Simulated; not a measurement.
# Te2Pt (Moncheite) (P-3m1): a series of runs, part 2 of 2

## (4) Single point, PBE

Contents of input.yaml:

```yaml
crystal:
  lattice:
    - [4.01, 0.0, 0.0]
    - [-2.005, 3.4727618692, 0.0]
    - [0.0, 0.0, 5.201]
  atoms:
    - { symbol: Pt, position: [0.0, 0.0, 0.0] }
    - { symbol: Te, position: [0.6666666667, 0.3333333333, 0.75] }
    - { symbol: Te, position: [0.3333333333, 0.6666666667, 0.25] }
hamiltonian:
  xc: pbe
  pseudopotentials: { kind: paw }
kpoints:
  mp_grid: { grid: [8, 8, 5] }
scf:
  occupations: { method: gaussian, width: 0.029 }
output:
  forces: true
  stress: true
  eigenvalues: true
```

Potentials or basis: built-in PAW.

Command:

```
> dft run input.yaml --threads 2 --pin off --max-ram 5632MiB --backend cpu --events-out ev --progress --plain --runs-dir out
```

What it wrote:

```text
Warning: RAYON_NUM_THREADS=2 ignored (pool sized by the plan → 2); use --threads N
Engine: dft, x86_64-unknown-linux-gnu
Pseudopotentials: kind: paw
Pseudopotential: Pt, paw, valence charge 18, recommended cutoff 420 eV (normal), Pt.paw
Pseudopotential: Te, paw, valence charge 16, recommended cutoff 420 eV (normal), Te.paw
Functional definition: PBE
  parameter kappa = 0.804
  parameter beta = 0.06672455060314922
  exchange = pbe_x(kappa = kappa, mu = beta*pi^2/3)
  correlation = pbe_c(beta = beta)
Crystal: 3 atoms, lattice volume = 72.428 Å³
Basis set: ecut = 420 eV, 1409 PW (Γ), exchange–correlation on 54×54×72 points (8 copies of the dense FFT grid, shifted against one another)
Bands: 30, of which v1, the nominal top of the filled ones, is band 25 counted from 1 (24 counted from 0)
Symmetry: 12 space group operations
Space group: P-3m1 (ITA 164), of the structure as read, at distance tolerance 4.2e-5 Å
k-points: 40 of 320
Non-local potential: Pt, projectors of the file, l = 0: 3, l = 1: 2, l = 2: 2, l = 3: 1
Non-local potential: Te, projectors of the file, l = 0: 2, l = 1: 2, l = 2: 2, l = 3: 2
PAW form: soft (Blöchl's): semilocal exchange-correlation on the pseudo side does not see the compensation charge
PAW one-centre angular grid: Pt, 590 points (default); XC on 64 Gauss nodes
PAW one-centre angular grid: Te, 590 points (default); XC on 64 Gauss nodes
Initial density: superposition of atomic densities (neutral atoms: chi_scale 0, normalization atom), corrected by the library's trained network
Initial wavefunctions: pseudopotential atomic-orbital guess
Functional: x = pbe(κ = 0.804, μ = 0.2195149727645171), c = pbe(β = 0.06672455060314922)
SCF iter   1: F=—  HF=-26483.945247 eV  |F-HF|=—  |Δ(HF+E_count)|=         —  Δρ=2.28e-3  dr2=4.60e-3  ethr=1.77e-3  ⟨swp⟩=6.7  Hψ=5314  notcnv=0
preconditioner: auto → LDOS  [insulator: Δε(μ)=0.039 eV  Ē_g=9.188 eV  σ=0.029 eV  W_gap=0.58  n_scr=22 (ndim 8)  ℏωp=20.5 eV  f_vac=0.015  D(μ)=2.07/eV (n_scr^D=20)  ε∞_Penn≈6.0  β→1.0]
SCF iter   2: F=—  HF=-26483.946032 eV  |F-HF|=—  |Δ(HF+E_count)|=   7.85e-4  Δρ=1.69e-3  dr2=3.28e-3  ethr=9.19e-6  ⟨swp⟩=2.5  Hψ=2643  notcnv=0  defer=33
SCF iter   3: F=—  HF=-26483.945048 eV  |F-HF|=—  |Δ(HF+E_count)|=   9.83e-4  Δρ=3.24e-4  dr2=8.33e-5  ethr=6.56e-6  ⟨swp⟩=2.0  Hψ=2166  notcnv=0  defer=33
SCF iter   4: F=—  HF=-26483.945042 eV  |F-HF|=—  |Δ(HF+E_count)|=   6.28e-6  Δρ=5.78e-5  dr2=2.25e-6  ethr=1.67e-7  ⟨swp⟩=2.0  Hψ=2005  notcnv=0  defer=33
iter 5 did not close the SCF: its close was put off for the readings that it lacked (scf_convergence_deferred on its scf_iter line)
SCF iter   5: F=-26483.945044 eV  HF=-26483.945044 eV  |F-HF|=5.22e-8  |Δ(HF+E_count)|=   2.27e-6  Δρ=1.29e-5  dr2=8.73e-8  ethr=4.51e-9  ⟨swp⟩=2.4  Hψ=1802  notcnv=0  defer=33
SCF iter   6: F=-26483.945045 eV  HF=-26483.945045 eV  |F-HF|=9.57e-10  |Δ(HF+E_count)|=   8.10e-8  Δρ=2.94e-6  dr2=7.05e-9  ethr=1.75e-10  ⟨swp⟩=6.5  Hψ=5275  notcnv=0
SCF 1 converged in 6 iterations: F = -26483.945045 eV  dr2 = 7.05e-9
SCF converged after 6 iterations
Free energy (F): -26483.945045 eV
Harris-Foulkes:  -26483.945045 eV  (|F-HF|=9.57e-10)
Internal energy: -26483.944189 eV  (E = F + TS)
E sigma→0 (E₀):  -26483.944617 eV
Entropy (-TS):   -0.000855 eV (-0.285 meV/atom)
Fermi energy:    14.257003 eV
--- Per-component energies (eV) ---
  E_band       = -688.794694
  E_kinetic    = 1004.284432
  E_local      = -4539.478684  (includes V_loc(G=0)·N_el)
  E_nonlocal   = -421.429309
  E_hartree    = 2416.180393
  E_xc         = -513.082009
  E_vxc        = -514.835928  (∫ρ·V_xc dr)
  E_paw        = -18779.447368  (= ΣΔE_a)
  E_vpaw       = -1049.692046  (= ΣTr[D̂ρ^β])
  E_aug_tail   = -0.000137  (compensation charges beyond the density's cutoff)
  E_ewald      = -5650.971506
  E_smearing   = -0.000855  (= −TS)
  E_closure    = 0.000000  (closes the sum)
  Σ components = -26483.945045   (vs F -26483.945045, Δ=0.00e0)
--- Forces (eV/Å), atoms counted from 1 ---
  atom   1  Pt     0.00000000     0.00000000     0.00000000
  atom   2  Te    -0.00000000    -0.00000000    -0.97450881
  atom   3  Te     0.00000000     0.00000000     0.97450881
  max |Σ_I F_I| component: 2.89e-19 eV/Å
--- Stress (GPa, compression-positive) ---
        9.250542      -0.000000      -0.000000
       -0.000000       9.250542       0.000000
       -0.000000       0.000000       7.663553
  P = ⅓ Tr σ = 8.7215 GPa (87.215 kbar)
--- Band table (eV; the first three rows and the last of 40) ---
  k-point 0: bands = ["-85.2115", "-39.4990", "-39.4990", "-39.3714", "-23.5249", "-23.5249", "-23.5111", "-23.5074", "-23.5074", "-23.5073", "-23.5068", "-23.5068", "-23.4976", "-23.4976", "-0.1940", "3.3683", "7.1975", "8.0177", "8.0177", "10.0967", "10.0967", "11.3715", "13.5399", "13.5399", "15.2923", "15.2923", "15.4819", "16.8332", "18.5263", "19.9919"]
  k-point 1: bands = ["-85.2115", "-39.4990", "-39.4990", "-39.3715", "-23.5232", "-23.5232", "-23.5107", "-23.5090", "-23.5090", "-23.5076", "-23.5071", "-23.5071", "-23.4973", "-23.4973", "-0.0226", "2.7967", "7.9250", "8.0440", "8.0440", "10.0843", "10.0843", "11.4308", "13.3027", "13.3027", "14.5917", "15.6687", "15.6687", "17.1129", "19.1340", "19.7429"]
  k-point 2: bands = ["-85.2115", "-39.4990", "-39.4990", "-39.3715", "-23.5190", "-23.5190", "-23.5129", "-23.5129", "-23.5098", "-23.5084", "-23.5078", "-23.5078", "-23.4969", "-23.4969", "0.3971", "1.9030", "8.0876", "8.0876", "9.0913", "10.0661", "10.0661", "11.6748", "13.0011", "13.0011", "13.1120", "16.2900", "16.2900", "17.9333", "19.2319", "19.2319"]
  k-point 39: bands = ["-85.2114", "-39.5020", "-39.5011", "-39.3712", "-23.5196", "-23.5186", "-23.5169", "-23.5104", "-23.5074", "-23.5062", "-23.5049", "-23.5003", "-23.4995", "-23.4984", "2.1293", "2.2612", "7.3218", "7.9110", "8.3499", "9.4954", "9.9261", "10.3113", "10.4713", "11.2990", "11.5974", "15.8877", "16.4865", "19.2880", "20.3838", "21.2057"]
```

It took 1.2 s on 2 threads of Intel Xeon 6975P-C (Granite Rapids), shared host; peak memory 0.43 GiB.

Results:

```yaml
Free_energy: -26483.9450 eV
Pressure: 8.7 GPa
Largest_force: 0.975 eV/Å
Band_gap_on_the_k_mesh: none (metal or under the smearing width)
```

Forces on the atoms (eV/Å):
```
Pt   0.000  0.000  0.000
Te   0.000  0.000 -0.975
Te   0.000  0.000  0.975
```

The run has no spin-orbit coupling, so splittings on Pt, Te are missing.

## (5) The runs side by side

| task | level | cell | smearing | gap on the mesh (eV) | pressure (GPa) | relaxed volume (Å³/atom) |
| --- | --- | --- | --- | --- | --- | --- |
| relaxation of cell and atoms | BLYP+D3(BJ) | relaxed | fermi-dirac 0.05 eV | none | 0.0 | 24.45 |
| relaxation of cell and atoms | BLYP+D4 | relaxed | fermi-dirac 0.05 eV | none | 0.0 | 24.94 |
| single point | PBE | as given | gaussian 0.029 eV | none | 8.7 | - |

Alike in all rows: potentials or basis built-in PAW; no spin polarisation; k mesh 8 × 8 × 5; cutoff (eV) 420.

Caveats: the plane-wave basis is chosen anew once the cell has moved, so the energies of steps on either side of that aren't comparable (some runs); pairwise dispersion overbinds metals, which lowers pressure and volume (some runs); the PAW data sets come from PBE, with cores solved anew for the run's functional, which leaves a small shift of forces and pressure (some runs).

Absolute energies hang on the potentials; compare differences alone.
